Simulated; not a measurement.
Clean, relaxed (010) surface of ZrSi, space group Cmcm (No. 63) (top face towards +c; atoms held fixed, by place in the list: 1, 2, 3, 4, 5, 6, 7, 8, 9, 10, 11, 12, 13, 14, 15, 16):

```
CELL_PARAMETERS angstrom
7.46154 0.00000 0.00000
0.00000 7.44505 0.00000
0.00000 0.00000 24.80206
ATOMIC_POSITIONS crystal
Zr 0.37500 0.50000 0.34271
Zr 0.37500 0.00000 0.34271
Zr 0.87500 0.50000 0.34271
Zr 0.87500 0.00000 0.34271
Si 0.12500 0.25000 0.36945
Si 0.12500 0.75000 0.36945
Si 0.62500 0.25000 0.36945
Si 0.62500 0.75000 0.36945
Si 0.37500 0.75000 0.43176
Si 0.37500 0.25000 0.43176
Si 0.87500 0.75000 0.43176
Si 0.87500 0.25000 0.43176
Zr 0.12500 0.50000 0.45849
Zr 0.12500 0.00000 0.45849
Zr 0.62500 0.50000 0.45849
Zr 0.62500 0.00000 0.45849
Zr 0.37500 0.75000 0.54296
Zr 0.37500 0.25000 0.54296
Zr 0.87500 0.75000 0.54296
Zr 0.87500 0.25000 0.54296
Si 0.12500 0.50000 0.56897
Si 0.12500 0.00000 0.56897
Si 0.62500 0.50000 0.56897
Si 0.62500 0.00000 0.56897
Si 0.37500 0.00000 0.64082
Si 0.37500 0.50000 0.64082
Si 0.87500 0.00000 0.64082
Si 0.87500 0.50000 0.64082
Zr 0.12500 0.75000 0.65163
Zr 0.12500 0.25000 0.65163
Zr 0.62500 0.75000 0.65163
Zr 0.62500 0.25000 0.65163
```

These are results of DFT PBE+D3(BJ), scalar-relativistic, plane waves, PAW, not measurements. Plane waves to 420 eV, a k mesh through Γ of 4×4×1 on the computed 32-atom cell and Gaussian smearing (0.10 eV); no spin polarisation. A dipole correction removes the field between periodic images along c.

K (atom) is put at the hollow (Si-Si) at (0.87, 0.75) site, one adsorbate per 55.6 Å², and relaxed. The adsorption energy is E(slab + adsorbate) − E(slab) − E(free adsorbate, spin-polarised where open-shell). Heights count from the highest slab atom after relaxation. Bonded neighbours lie within 1.25 times the sum of covalent radii (1.35 for H) and, on that scale, within 12 % of the closest. With the adsorbate the cell is lengthened along c to keep the vacuum.

Task: How strongly does it bind, and where does its anchoring atom end?

Result: -1.38 eV; at (0.88, 0.75), 2 bonded neighbours (Zr).

Task: How high does its anchoring atom sit over the highest slab atom, and what is the shortest contact with the surface?

Result: 3.08 Å; K–Zr 3.62 Å.

Task: The clean face has a work function of 3.17 eV. How does the adsorbate change it?

Result: By -1.17 eV.

Each end is the local minimum or symmetric point that its start leads to. The slab is only 7.8 Å thick, so the energies aren't converged with thickness.

The adsorbed runs have no spin polarisation, so weakly bound open-shell ends lie too high.

Cost: 3 runs of about 2.7 core-hours in all, on Arm Neoverse V1 (shared hosts).